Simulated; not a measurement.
# BaB6 (Pm-3m): reference runs

Reference runs on BaB6: the cell as given and a disturbed copy.

Everything below comes from runs of the program. Logs are shortened: lines on timing, memory, paths and dates and some standing lists are left out, and cuts for length are marked.

### 1 The structure

Symmetry: Pm-3m, No. 221, cubic system. Conventional cell: a = 4.268 Å, b = 4.268 Å, c = 4.268 Å, α = 90.00°, β = 90.00°, γ = 90.00°. Around Ba (site symmetry m-3m) lie 24 B at 3.14 Å. B (site symmetry 4mm) has 5 B at 1.77 Å as nearest neighbours.

### 2 Single point, PBEsol

File input.yaml:

```yaml
crystal:
  lattice:
    - [4.268, 0.0, 0.0]
    - [0.0, 4.268, 0.0]
    - [0.0, 0.0, 4.268]
  atoms:
    - { symbol: Ba, position: [0.0, 0.0, 0.0] }
    - { symbol: B, position: [0.5, 0.5, 0.793] }
    - { symbol: B, position: [0.5, 0.5, 0.207] }
    - { symbol: B, position: [0.5, 0.793, 0.5] }
    - { symbol: B, position: [0.793, 0.5, 0.5] }
    - { symbol: B, position: [0.5, 0.207, 0.5] }
    - { symbol: B, position: [0.207, 0.5, 0.5] }
hamiltonian:
  xc: pbesol
  pseudopotentials: { kind: paw }
kpoints:
  mp_grid: { grid: [6, 6, 6] }
scf:
  occupations: { method: fermi_dirac, width: 0.05 }
output:
  forces: true
  stress: true
  eigenvalues: true
```

Potentials or basis: built-in PAW.

Started as:

```sh
dft run input.yaml --threads 4 --pin off --max-ram 11264MiB --backend cpu --events-out ev --progress --plain --runs-dir out
```

What it wrote:

```text
Warning: RAYON_NUM_THREADS=4 ignored (pool sized by the plan → 4); use --threads N
Engine: dft, x86_64-unknown-linux-gnu
Pseudopotentials: kind: paw
Pseudopotential: Ba, paw, valence charge 10, recommended cutoff 420 eV (normal), Ba.paw
Pseudopotential: B, paw, valence charge 3, recommended cutoff 420 eV (normal), B.paw
Functional definition: PBEsol
  exchange = pbesol_x
  correlation = pbesol_c
Crystal: 7 atoms, lattice volume = 77.745 Å³
Basis set: ecut = 420 eV, 1503 PW (Γ), exchange–correlation on 60×60×60 points (8 copies of the dense FFT grid, shifted against one another)
Bands: 21, of which v1, the nominal top of the filled ones, is band 14 counted from 1 (13 counted from 0)
Symmetry: 48 space group operations
Space group: Pm-3m (ITA 221), of the structure as read, at distance tolerance 4.3e-5 Å
k-points: 20 of 216
Non-local potential: Ba, projectors of the file, l = 0: 3, l = 1: 2, l = 2: 2, l = 3: 2
Non-local potential: B, projectors of the file, l = 0: 2, l = 1: 2, l = 2: 1
PAW form: soft (Blöchl's): semilocal exchange-correlation on the pseudo side does not see the compensation charge
PAW frozen core: Ba, regenerated for the run's functional, and the local potential with it (the file was generated under x = pbe(κ = 0.804, μ = 0.2195149727645171), c = pbe(β = 0.06672455060314922))
PAW frozen core: B, regenerated for the run's functional, and the local potential with it (the file was generated under x = pbe(κ = 0.804, μ = 0.2195149727645171), c = pbe(β = 0.06672455060314922))
PAW one-centre angular grid: Ba, 194 points (default); XC on 64 Gauss nodes
PAW one-centre angular grid: B, 110 points (default); XC on 64 Gauss nodes
Initial density: superposition of atomic densities (neutral atoms: chi_scale 0, normalization atom), corrected by the library's trained network
Initial wavefunctions: pseudopotential atomic-orbital guess
Functional: x = pbesol(κ = 0.804, μ = 0.12345679012345678), c = pbesol(β = 0.046)
SCF iter   1: F=—  HF=-6781.686335 eV  |F-HF|=—  |Δ(HF+E_count)|=         —  Δρ=3.35e-3  dr2=1.88e-2  ethr=1.77e-3  ⟨swp⟩=8.8  Hψ=2854  notcnv=0  defer=3
preconditioner: auto → Kerker (q_TF=auto, 2.301 Å⁻¹)  [metal: Δε(μ)=0.086 eV  Ē_g=11.672 eV  σ=0.050 eV  W_gap=0.38  n_scr=18 (ndim 8)  ℏωp=21.5 eV  f_vac=0.000  D(μ)=0.35/eV (n_scr^D=0)]
SCF iter   2: F=—  HF=-6781.682656 eV  |F-HF|=—  |Δ(HF+E_count)|=   3.68e-3  Δρ=2.54e-3  dr2=1.34e-2  ethr=6.72e-5  ⟨swp⟩=1.7  Hψ=620  notcnv=0  defer=23
SCF iter   3: F=—  HF=-6781.678642 eV  |F-HF|=—  |Δ(HF+E_count)|=   4.01e-3  Δρ=5.71e-4  dr2=2.00e-4  ethr=4.79e-5  ⟨swp⟩=2.2  Hψ=654  notcnv=0  defer=23
SCF iter   4: F=—  HF=-6781.678696 eV  |F-HF|=—  |Δ(HF+E_count)|=   5.39e-5  Δρ=3.43e-4  dr2=2.14e-4  ethr=7.13e-7  ⟨swp⟩=2.0  Hψ=566  notcnv=0  defer=9
automatic band count: iteration 4 solves 20 bands in place of 21: the levels show a gap, and the empty bands left out lie too high to hold charge; the band table lists the bands solved (type scf.n_extra_bands for more)
SCF iter   5: F=—  HF=-6781.678669 eV  |F-HF|=—  |Δ(HF+E_count)|=   2.70e-5  Δρ=4.55e-5  dr2=1.99e-6  ethr=7.13e-7  ⟨swp⟩=2.1  Hψ=550  notcnv=0  defer=9
SCF iter   6: F=—  HF=-6781.678706 eV  |F-HF|=—  |Δ(HF+E_count)|=   3.65e-5  Δρ=8.32e-6  dr2=4.50e-8  ethr=3.57e-10  ⟨swp⟩=8.2  Hψ=2379  notcnv=0
SCF iter   7: F=-6781.678706 eV  HF=-6781.678706 eV  |F-HF|=7.11e-9  |Δ(HF+E_count)|=   4.73e-8  Δρ=2.74e-6  dr2=1.28e-8  ethr=1.61e-10  ⟨swp⟩=2.0  Hψ=1319  notcnv=0
SCF 1 converged in 7 iterations: F = -6781.678706 eV  dr2 = 1.28e-8
SCF converged after 7 iterations
Free energy (F): -6781.678706 eV
Harris-Foulkes:  -6781.678706 eV  (|F-HF|=7.11e-9)
Internal energy: -6781.675688 eV  (E = F + TS)
E sigma→0 (E₀):  -6781.677197 eV
Entropy (-TS):   -0.003018 eV (-0.431 meV/atom)
Fermi energy:    9.139139 eV
--- Per-component energies (eV) ---
  E_band       = 35.171892
  E_kinetic    = 465.607667
  E_local      = -361.741789  (includes V_loc(G=0)·N_el)
  E_nonlocal   = 126.759513
  E_hartree    = 112.564615
  E_xc         = -361.214995
  E_vxc        = -367.391481  (∫ρ·V_xc dr)
  E_paw        = -5593.337432  (= ΣΔE_a)
  E_vpaw       = -53.190251  (= ΣTr[D̂ρ^β])
  E_aug_tail   = -0.000022  (compensation charges beyond the density's cutoff)
  E_ewald      = -1170.552944
  E_core_change = 0.239699  (= ΣΔE_core)
  E_smearing   = -0.003018  (= −TS)
  E_closure    = 0.000000  (closes the sum)
  Σ components = -6781.678706   (vs F -6781.678706, Δ=0.00e0)
--- Forces (eV/Å), atoms counted from 1 ---
  atom   1  Ba    -0.00000000    -0.00000000     0.00000000
  atom   2  B      0.00000000     0.00000000     0.41607924
  atom   3  B     -0.00000000     0.00000000    -0.41607924
  atom   4  B      0.00000000     0.41607924     0.00000000
  atom   5  B      0.41607924    -0.00000000     0.00000000
  atom   6  B     -0.00000000    -0.41607924    -0.00000000
  atom   7  B     -0.41607924     0.00000000     0.00000000
  max |Σ_I F_I| component: 2.13e-16 eV/Å
--- Stress (GPa, compression-positive) ---
       -2.188307       0.000000       0.000000
       -0.000000      -2.188307       0.000000
       -0.000000       0.000000      -2.188307
  P = ⅓ Tr σ = -2.1883 GPa (-21.883 kbar)
--- Band table (eV; the first three rows and the last of 20) ---
  k-point 0: bands = ["-17.1826", "-4.5434", "-2.5438", "-2.5438", "-2.5438", "3.2489", "3.4492", "3.4492", "3.4492", "4.2925", "4.2925", "8.8326", "8.8326", "8.8326", "11.8637", "11.8637", "11.8637", "13.1673", "13.1673", "16.0602"]
  k-point 1: bands = ["-17.1734", "-4.6262", "-2.5045", "-2.5045", "-2.5031", "2.0811", "3.4011", "3.4011", "3.9245", "4.3847", "5.4251", "8.3525", "8.3525", "8.9022", "10.6930", "12.5386", "12.5386", "13.4856", "14.6116", "15.3981"]
  k-point 2: bands = ["-17.1547", "-4.7984", "-2.4227", "-2.4227", "-2.3625", "1.0384", "3.2888", "3.2888", "4.3589", "4.5943", "7.0073", "7.7604", "7.7604", "9.0535", "9.5206", "12.8860", "12.8860", "14.1533", "14.7545", "15.3077"]
  k-point 19: bands = ["-17.0785", "-3.8912", "-2.8996", "-2.8996", "-2.8996", "1.0900", "1.0900", "1.0900", "6.6426", "6.6426", "6.6426", "8.3948", "8.3948", "8.3948", "13.7103", "16.3390", "16.3390", "16.3390", "16.3545", "16.3545"]
```

Wall time 0.94 s (4 threads of Intel Xeon Platinum 8375C at 2.90GHz (Ice Lake), shared host); peak memory 0.43 GiB.

What came out:

```
Free energy            : -6781.6787 eV
Pressure               : -2.2 GPa
Largest force          : 0.416 eV/Å
Band gap on the k mesh : none (metal or under the smearing width)
```

Forces in eV/Å, atoms in the order of the input:
```
Ba   0.000  0.000  0.000
B    0.000  0.000  0.416
B    0.000  0.000 -0.416
B    0.000  0.416  0.000
B    0.416  0.000  0.000
B    0.000 -0.416  0.000
B   -0.416  0.000  0.000
```

Levels at points of the mesh, in eV from the Fermi level:
| k point | band 10 | band 11 | band 12 | band 13 | band 14 | band 15 | band 16 | band 17 | band 18 | band 19 |
| --- | --- | --- | --- | --- | --- | --- | --- | --- | --- | --- |
| (0.00, 0.00, 0.00) | -4.85 | -4.85 | -0.31 | -0.31 | -0.31 | 2.72 | 2.72 | 2.72 | 4.03 | 4.03 |
| (0.00, 0.00, -0.50) | -4.42 | -1.59 | -1.59 | -1.34 | -0.07 | 0.00 | 3.61 | 3.61 | 5.29 | 5.31 |
| (0.00, -0.50, -0.50) | -4.00 | -2.50 | -2.50 | -1.08 | -1.08 | 3.78 | 3.78 | 5.19 | 5.36 | 6.03 |
| (-0.50, -0.50, -0.50) | -2.50 | -2.50 | -0.74 | -0.74 | -0.74 | 4.57 | 7.20 | 7.20 | 7.20 | 7.22 |

Caveat: the PAW data sets come from PBE, with cores solved anew for the run's functional, which leaves a small shift of forces and pressure. Spin-orbit coupling is left out, which matters for the levels of Ba.

### 3 Single point, PBEsol (atoms moved at random, drawn with an rms of 0.05 Å)

File input.yaml:

```yaml
crystal:
  lattice:
    - [4.268, 0.0, 0.0]
    - [0.0, 4.268, 0.0]
    - [0.0, 0.0, 4.268]
  atoms:
    - { symbol: Ba, position: [-0.001247, -0.006049, -0.005065] }
    - { symbol: B, position: [0.49577, 0.50526, 0.804565] }
    - { symbol: B, position: [0.495851, 0.503541, 0.204172] }
    - { symbol: B, position: [0.492674, 0.791199, 0.496566] }
    - { symbol: B, position: [0.789776, 0.511298, 0.508422] }
    - { symbol: B, position: [0.49511, 0.199763, 0.498574] }
    - { symbol: B, position: [0.208872, 0.497383, 0.496289] }
hamiltonian:
  xc: pbesol
  pseudopotentials: { kind: paw }
kpoints:
  mp_grid: { grid: [6, 6, 6] }
scf:
  occupations: { method: fermi_dirac, width: 0.05 }
output:
  forces: true
  stress: true
  eigenvalues: true
```

Potentials or basis: built-in PAW.

Started as:

```sh
dft run input.yaml --threads 4 --pin off --max-ram 11264MiB --backend cpu --events-out ev --progress --plain --runs-dir out
```

What it wrote:

```text
Warning: RAYON_NUM_THREADS=4 ignored (pool sized by the plan → 4); use --threads N
Engine: dft, x86_64-unknown-linux-gnu
Pseudopotentials: kind: paw
Pseudopotential: Ba, paw, valence charge 10, recommended cutoff 420 eV (normal), Ba.paw
Pseudopotential: B, paw, valence charge 3, recommended cutoff 420 eV (normal), B.paw
Functional definition: PBEsol
  exchange = pbesol_x
  correlation = pbesol_c
Crystal: 7 atoms, lattice volume = 77.745 Å³
Basis set: ecut = 420 eV, 1503 PW (Γ), exchange–correlation on 60×60×60 points (8 copies of the dense FFT grid, shifted against one another)
Bands: 21, of which v1, the nominal top of the filled ones, is band 14 counted from 1 (13 counted from 0)
Symmetry: 1 space group operations
Space group: P1 (ITA 1), of the structure as read, at distance tolerance 4.3e-5 Å
k-points: 112 of 216 (time reversal used)
Non-local potential: Ba, projectors of the file, l = 0: 3, l = 1: 2, l = 2: 2, l = 3: 2
Non-local potential: B, projectors of the file, l = 0: 2, l = 1: 2, l = 2: 1
PAW form: soft (Blöchl's): semilocal exchange-correlation on the pseudo side does not see the compensation charge
PAW frozen core: Ba, regenerated for the run's functional, and the local potential with it (the file was generated under x = pbe(κ = 0.804, μ = 0.2195149727645171), c = pbe(β = 0.06672455060314922))
PAW frozen core: B, regenerated for the run's functional, and the local potential with it (the file was generated under x = pbe(κ = 0.804, μ = 0.2195149727645171), c = pbe(β = 0.06672455060314922))
PAW one-centre angular grid: Ba, 194 points (default); XC on 64 Gauss nodes
PAW one-centre angular grid: B, 110 points (default); XC on 64 Gauss nodes
Initial density: superposition of atomic densities (neutral atoms: chi_scale 0, normalization atom), corrected by the library's trained network
Initial wavefunctions: pseudopotential atomic-orbital guess
Functional: x = pbesol(κ = 0.804, μ = 0.12345679012345678), c = pbesol(β = 0.046)
SCF iter   1: F=—  HF=-6781.588179 eV  |F-HF|=—  |Δ(HF+E_count)|=         —  Δρ=3.26e-3  dr2=1.77e-2  ethr=1.77e-3  ⟨swp⟩=8.5  Hψ=16356  notcnv=0  defer=27
preconditioner: auto → Kerker (q_TF=auto, 2.301 Å⁻¹)  [metal: Δε(μ)=0.012 eV  Ē_g=11.634 eV  σ=0.050 eV  W_gap=0.06  n_scr=18 (ndim 8)  ℏωp=21.5 eV  f_vac=0.000  D(μ)=0.37/eV (n_scr^D=0)]
SCF iter   2: F=—  HF=-6781.584780 eV  |F-HF|=—  |Δ(HF+E_count)|=   3.40e-3  Δρ=2.48e-3  dr2=1.29e-2  ethr=6.30e-5  ⟨swp⟩=1.5  Hψ=3397  notcnv=0  defer=132
SCF iter   3: F=—  HF=-6781.580861 eV  |F-HF|=—  |Δ(HF+E_count)|=   3.92e-3  Δρ=5.66e-4  dr2=2.10e-4  ethr=4.62e-5  ⟨swp⟩=2.2  Hψ=3739  notcnv=0  defer=132
SCF iter   4: F=—  HF=-6781.580889 eV  |F-HF|=—  |Δ(HF+E_count)|=   2.73e-5  Δρ=3.11e-4  dr2=1.45e-4  ethr=7.51e-7  ⟨swp⟩=2.7  Hψ=3600  notcnv=0  defer=132
SCF iter   5: F=—  HF=-6781.580881 eV  |F-HF|=—  |Δ(HF+E_count)|=   7.29e-6  Δρ=4.62e-5  dr2=2.66e-6  ethr=5.16e-7  ⟨swp⟩=2.9  Hψ=3605  notcnv=0  defer=132
SCF iter   6: F=—  HF=-6781.580905 eV  |F-HF|=—  |Δ(HF+E_count)|=   2.35e-5  Δρ=8.03e-6  dr2=5.66e-8  ethr=3.57e-10  ⟨swp⟩=10.5  Hψ=15427  notcnv=0
SCF iter   7: F=-6781.580905 eV  HF=-6781.580905 eV  |F-HF|=1.60e-8  |Δ(HF+E_count)|=   4.32e-8  Δρ=3.14e-6  dr2=2.31e-8  ethr=2.02e-10  ⟨swp⟩=2.1  Hψ=7630  notcnv=0
SCF 1 converged in 7 iterations: F = -6781.580905 eV  dr2 = 2.31e-8
SCF converged after 7 iterations
Free energy (F): -6781.580905 eV
Harris-Foulkes:  -6781.580905 eV  (|F-HF|=1.60e-8)
Internal energy: -6781.578138 eV  (E = F + TS)
E sigma→0 (E₀):  -6781.579521 eV
Entropy (-TS):   -0.002767 eV (-0.395 meV/atom)
Fermi energy:    9.237326 eV
--- Per-component energies (eV) ---
  E_band       = 35.816580
  E_kinetic    = 464.636637
  E_local      = -356.520544  (includes V_loc(G=0)·N_el)
  E_nonlocal   = 126.902373
  E_hartree    = 110.520046
  E_xc         = -360.965524
  E_vxc        = -367.074368  (∫ρ·V_xc dr)
  E_paw        = -5593.314562  (= ΣΔE_a)
  E_vpaw       = -53.166604  (= ΣTr[D̂ρ^β])
  E_aug_tail   = -0.000022  (compensation charges beyond the density's cutoff)
  E_ewald      = -1173.076240
  E_core_change = 0.239699  (= ΣΔE_core)
  E_smearing   = -0.002767  (= −TS)
  E_closure    = 0.000000  (closes the sum)
  Σ components = -6781.580905   (vs F -6781.580905, Δ=0.00e0)
--- Forces (eV/Å), atoms counted from 1 ---
  atom   1  Ba    -0.07018143     0.20506018     0.12379239
  atom   2  B      0.06679192    -0.37609580    -1.23685006
  atom   3  B      0.26342563    -0.33885222     0.54107476
  atom   4  B      0.19232366     0.58331852     0.30813463
  atom   5  B      0.41967060    -0.90442586    -0.41106787
  atom   6  B      0.20291505     0.70561875     0.11292310
  atom   7  B     -1.07494289     0.12535922     0.56198619
  max |Σ_I F_I| component: 1.72e-5 eV/Å
--- Stress (GPa, compression-positive) ---
       -1.187773      -0.751822      -0.878830
       -0.751822      -2.690262       0.162683
       -0.878830       0.162683      -3.868319
  P = ⅓ Tr σ = -2.5821 GPa (-25.821 kbar)
--- Band table (eV; the first three rows and the last of 112) ---
  k-point 0: bands = ["-17.1544", "-4.4095", "-2.5417", "-2.5169", "-2.5078", "3.2427", "3.3903", "3.4848", "3.6782", "4.0649", "4.3422", "8.8090", "8.9038", "9.0726", "11.5898", "11.7797", "11.8952", "13.1200", "13.1581", "16.0485", "16.0839"]
  k-point 1: bands = ["-17.1451", "-4.4986", "-2.5013", "-2.4873", "-2.4478", "2.0010", "3.4129", "3.6070", "3.9534", "4.4254", "5.2299", "8.3179", "8.4687", "8.9635", "10.6883", "12.3749", "12.5943", "13.4396", "14.6025", "15.3270", "15.3828"]
  k-point 2: bands = ["-17.1265", "-4.6826", "-2.4150", "-2.4023", "-2.2876", "0.9339", "3.3082", "3.5110", "4.3609", "4.6629", "6.7631", "7.6815", "7.8110", "9.1100", "9.5195", "12.8353", "13.0748", "14.0905", "14.7373", "15.2649", "15.9436"]
  k-point 111: bands = ["-17.0495", "-3.7103", "-2.9026", "-2.8796", "-2.8699", "0.9343", "1.0649", "1.2617", "6.5771", "6.6552", "6.7194", "8.1101", "8.3499", "8.7373", "13.9029", "16.0005", "16.1560", "16.2469", "16.3449", "16.3462", "16.4653"]
```

Run time: 4.7 s. Hardware: 4 threads of Intel Xeon Platinum 8375C at 2.90GHz (Ice Lake), shared host; peak memory 0.5 GiB.

Results:

```yaml
Free_energy: -6781.5809 eV
Pressure: -2.6 GPa
Largest_force: 1.294 eV/Å
Band_gap_on_the_k_mesh: none (metal or under the smearing width)
```

Forces on the atoms (eV/Å):
```
Ba  -0.070  0.205  0.124
B    0.067 -0.376 -1.237
B    0.263 -0.339  0.541
B    0.192  0.583  0.308
B    0.420 -0.904 -0.411
B    0.203  0.706  0.113
B   -1.075  0.125  0.562
```

Caveat: the PAW data sets come from PBE, with cores solved anew for the run's functional, which leaves a small shift of forces and pressure. The run has no spin-orbit coupling, so splittings on Ba are missing.
